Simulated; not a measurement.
# Debugging a calculation of Si

Intended: Si, PBE, plane waves and PAW. The input:

```yaml
crystal:
  lattice:
    - [-3.3109, 3.3109, 3.3109]
    - [3.3109, -3.3109, 3.3109]
    - [3.3109, 3.3109, -3.3109]
  atoms:
    - { symbol: Si, position: [0.206, 0.206, 0.206] }
    - { symbol: Si, position: [0.5, 0.0, 0.294] }
    - { symbol: Si, position: [0.294, 0.5, 0.0] }
    - { symbol: Si, position: [0.0, 0.294, 0.5] }
    - { symbol: Si, position: [0.794, 0.794, 0.794] }
    - { symbol: Si, position: [0.5, 0.0, 0.706] }
    - { symbol: Si, position: [0.706, 0.5, 0.0] }
    - { symbol: Si, position: [0.0, 0.706, 0.5] }
basis:
  ecutwfc: 420
kpoints:
  mp_grid: { grid: [8, 8, 8] }
hamiltonian:
  xc: pbe
scf:
  occupations: { method: gaussian, width: 0.1 }
output:
  forces: true
  stress: true
  eigenvalues: true
  force: true
```

Command:

```bash
dft run input.yaml --threads 2 --pin off --max-ram 5120MiB --backend cpu --events-out ev --progress --plain --runs-dir out
```

From the log:

```text
Error: YAML parse error: error: line 27 column 3: unknown field `force`, expected one of write_density, write_potential, write_potential_components, volumetric_format, write_bands, fatbands, populations, hubbard, elf, band_densities, bader, dos, optics, efg, charged_corrections, wannier …
  --> <input>:27:3
   |
25 |   stress: true
26 |   eigenvalues: true
27 |   force: true
   |   ^ unknown field `force`, expected one of write_density, write_potential, write_potential_components, volumetric_format, write_bands, fatbands, populations, hubbard, elf, band_densities, bader, dos, optics, efg, charged_corrections, wannier, polarization, topological_invariants, transmission …
28 | checkpoint: { write: ck, compress: false, write_wavefunctions: fals…
   |
```

Question: Name the fault and the cure.

Answer: The fault is a key that the program doesn't know. The parser takes only the keys that it knows. The cure is the key removed, its setting being given under the right name.

Fix:

```diff
 output:
-  force: true
```

Result of the mended run: a largest force of 0.179 eV/Å, a pressure of 0.96 GPa.

Time of the mended run: 14 s on 2 threads of AMD EPYC (Zen 3), with other jobs on the host, peak memory 0.46 GiB.

This form isn't the element's structure at ambient conditions.